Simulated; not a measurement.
CsB₅O₈: field gradients at two levels of theory

Cell: a computed structure from the Materials Project (it need not be an observed phase), atoms as given.

Space group Pnma (No. 62); a = 8.1335, b = 9.7083, c = 8.4486 Å.

| site | Wyckoff | site symmetry | x | y | z |
| --- | --- | --- | --- | --- | --- |
| Cs | 4c | .m. | 0.5393 | 0.7500 | 0.2100 |
| B5 | 4c | .m. | 0.0873 | 0.2500 | 0.1183 |
| B9 | 8d | 1 | 0.2731 | 0.3627 | 0.3482 |
| B17 | 8d | 1 | 0.2445 | 0.4712 | 0.0848 |
| O25 | 4c | .m. | 0.3466 | 0.7500 | 0.7870 |
| O29 | 8d | 1 | 0.3151 | 0.4642 | 0.2335 |
| O37 | 8d | 1 | 0.1381 | 0.3723 | 0.0321 |
| O45 | 4c | .m. | 0.0969 | 0.7500 | 0.8772 |
| O49 | 8d | 1 | 0.2870 | 0.5842 | 0.9960 |

One atom of each set is listed.

First run. The numbers come from a DFT calculation (PBE, plane waves and PAW, scalar-relativistic, 420 eV cutoff, Γ-centred 3×3×3 k-points, Fermi–Dirac smearing 0.02 eV).

```tsv
site	V_zz (10²¹ V/m²)	η
Cs	2.74	0.51
B5	-0.59	0.71
B9	0.87	0.98
B17	2.24	0.10
O25	-10.74	0.34
O29	9.07	0.21
O37	9.15	0.10
O45	-12.51	0.33
O49	9.90	0.23
```

Second run. The same atoms and settings, except that the functional is r2SCAN and the cutoff is 500 eV.

Task: Given the first result, estimate the second.

Result: 

| site | V_zz | η | change of V_zz |
| --- | --- | --- | --- |
| Cs | 2.65 | 0.56 | -0.09 |
| B5 | -0.59 | 0.72 | 0.00 |
| B9 | 0.91 | 0.97 | +0.04 |
| B17 | 2.40 | 0.10 | +0.16 |
| O25 | -10.66 | 0.33 | +0.08 |
| O29 | 9.08 | 0.22 | +0.01 |
| O37 | 9.14 | 0.10 | -0.01 |
| O45 | -12.50 | 0.32 | +0.01 |
| O49 | 9.93 | 0.25 | +0.03 |

The largest change of V_zz is on B17, from 2.24 to 2.40. In per cent, |V_zz| changes by -3 on Cs, 0 to +7 on B, -1 to 0 on O (all sites that start above 0.5).

Without spin–orbit coupling (the program notes it for Cs) the gradients can shift by some per cent, and by up to a factor of two, as the program warns.
For the second run: The largest force is 0.3 eV/Å, so the atoms aren't at the calculated equilibrium and relaxing them would move these values.

Of two timed runs behind this (inputs of 56 atoms), the shorter took 2.9 min of wall time and the longer 5.1 min, on one thread of Arm Neoverse V1. Launch command: `dft run input.yaml --threads 1 --pin off --max-ram 3072MiB --backend cpu --events-out ev --progress --plain --runs-dir out`. The hosts were shared, so the times are rough. The program was a development build.
